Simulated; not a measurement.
TaRu, 2 atoms in the cell. Symmetry: Pm-3m, No. 221, cubic system. Conventional cell: a = 3.187 Å, b = 3.187 Å, c = 3.187 Å, α = 90.00°, β = 90.00°, γ = 90.00°. Ta (site symmetry m-3m) has 8 Ru at 2.76 Å as nearest neighbours. Around Ru (site symmetry m-3m) lie 8 Ta at 2.76 Å. 

```yaml
Program: an electronic-structure code
Task: single point
Functional: HF
Potentials_or_basis: built-in PAW
Cutoff: "420 eV (not typed: the program's choice for these potentials)"
k_mesh: 4 × 4 × 4
Occupations: fermi-dirac, width 0.05 eV
Spin: no spin polarisation
```

Hardware: 1 × NVIDIA H100 80GB HBM3 with 2 threads of AMD EPYC 7R13 Processor (Zen 3), on a shared host.

Q: How long does it take, and how much memory?

A: Wall time 21 s on 1 × NVIDIA H100 80GB HBM3 with 2 threads of AMD EPYC 7R13 Processor (Zen 3), with other jobs on the host, peak memory 1.7 GiB. Counts: scf iterations 106, plane waves 619, k points 10, bands 19.
